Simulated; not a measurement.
Runs of the program on Ge. Symmetry: P4_32_12, No. 96, tetragonal system. The conventional cell has a = 5.930 Å, b = 5.930 Å, c = 6.980 Å, α = 90.00°, β = 90.00°, γ = 90.00°. Ge (site symmetry 1) has 4 Ge at 2.44 to 2.55 Å as nearest neighbours. Ge (site symmetry 2) has 4 Ge at 2.44 to 2.55 Å as nearest neighbours. This isn't the form of Ge at room conditions, which is diamond.

```csv
level,cutoff (eV),gap on the mesh (eV),pressure (GPa),relaxed volume (Å³/atom)
PBE,420,0.60,0.0,21.53
BLYP,420,0.35,0.0,(a)
RPBE,420,(c),0.0,22.23
PBEsol,420,0.61,0.0,20.38
revPBE,420,0.56,0.0,22.01
r2SCAN,500,0.98,0.0,20.90
LDA,420,(b),0.0,19.87
```

Alike in all rows: task relaxation of cell and atoms; potentials or basis built-in PAW; no spin polarisation; cell relaxed; k mesh 5 × 5 × 4; smearing fermi-dirac 0.05 eV.

Question: Fill in the values left out.

Answer: (a) 23.65; (b) 0.66; (c) 0.55.

Caveats: odd divisions of the mesh miss points on the zone boundary, where band edges often lie, so the gap on the mesh can be too wide; the plane-wave basis is chosen anew once the cell has moved, so the energies of steps on either side of that aren't comparable; the PAW data sets come from PBE, with cores solved anew for the run's functional, which leaves a small shift of forces and pressure (some runs); the volume moved by over 15 % (some runs).

A k mesh can miss the band edges, and the runs leave out spin-orbit coupling on Ge.

Wall-clock times with 12 atoms in the input: LDA cell relaxation, 69 s; PBE cell relaxation, 93 s; PBEsol cell relaxation, 94 s; revPBE cell relaxation, 94 s; BLYP cell relaxation, 2.3 min; RPBE cell relaxation, 2.4 min; r2SCAN cell relaxation, 3.3 min. They ran on 4 threads of Arm Neoverse V1. The times give a sense of scale, and aren't a controlled comparison. The hosts were shared with other jobs. The program was a development build.
